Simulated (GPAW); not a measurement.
Write an ASE script for GPAW 26.7.0 that does the following.

```
Task                : relaxation of cell and atoms
Functional          : PBEsol
Dispersion          : D3(BJ)
Potentials or basis : PAW data sets generated in the run's folder for this functional
Cutoff              : 800 eV
Basis               : pw
k mesh              : 12 × 12 × 4
Occupations         : fermi-dirac, width 0.1 eV
Spin                : no spin polarisation
Maxiter             : 150
Optimizer           : LBFGS
Fmax                : 0.05 eV/Å
Max steps           : 40
Convergence         : density=1e-05 forces=0.0001
```

The structure of BN lies in BN.xyz:

```xyz
4
Lattice="2.4982400000 0.0000000000 0.0000000000 -1.2491200000 2.1635393048 0.0000000000 0.0000000000 0.0000000000 6.6357000000" Properties=species:S:1:pos:R:3 pbc="T T T"
N      1.2491200001      0.7211797682      1.6589250000
N     -0.0000000001      1.4423595366      4.9767750000
B      1.2491200001      0.7211797682      4.9767750000
B     -0.0000000001      1.4423595366      1.6589250000
```

These files were run (other wordings do the same):

run.py

```python
from ase.calculators.mixing import SumCalculator
from ase.filters import FrechetCellFilter
from ase.io import read, write
from ase.optimize import LBFGS
from dftd3.ase import DFTD3
from gpaw import GPAW, PW, setup_paths

setup_paths.insert(0, '.')

atoms = read('BN.xyz')

calc = GPAW(mode=PW(800),
            xc='PBEsol',
            kpts={'size': (12, 12, 4), 'gamma': True},
            occupations={'name': 'fermi-dirac', 'width': 0.1},
            nbands=18,
            convergence={'density': 1e-05, 'forces': 0.0001},
            maxiter=150,
            txt='gpaw.txt')
atoms.calc = SumCalculator([calc, DFTD3(method='pbesol', damping='d3bj')])
opt = LBFGS(FrechetCellFilter(atoms), trajectory='relax.traj', logfile='-')
done = opt.run(fmax=0.05, steps=40)
calc.write('gs.gpw')
write('result.traj', atoms)
print('Converged:', done)
print('Cell:', atoms.cell.cellpar().round(4))
print('Volume:', round(atoms.get_volume(), 4))
print(atoms.get_scaled_positions().round(5))
```

Potentials or basis: PAW data sets generated in the run's folder for this functional, pw.

Run with:

```bash
$ gpaw-setup -f PBEsol B N
$ OMP_NUM_THREADS=1 python run.py
```

It gave:

```json
{"Relaxed volume": "8.44 Å³/atom", "Relaxed cell": "a = 2.500 Å, b = 2.500 Å, c = 6.235 Å, α = 90.00°, β = 90.00°, γ = 120.00°", "Space group after relaxing (to 0.05 Å)": "P6_3/mmc (No. 194)", "Energy gained by relaxing": "0.2 meV/atom", "Ionic steps": "6", "Pressure after relaxing": "-0.4 GPa", "Largest force after relaxing": "0.006 eV/Å", "Band gap on the k mesh": "4.04 eV, indirect (least direct gap 4.39 eV)", "Dispersion energy per atom": "-0.108 eV"}
```

Caveat: the real-space grid changes only in steps as the cell moves.

It took 4.2 min on 1 thread of Arm Neoverse V1, on a shared host, peak memory 0.31 GiB.
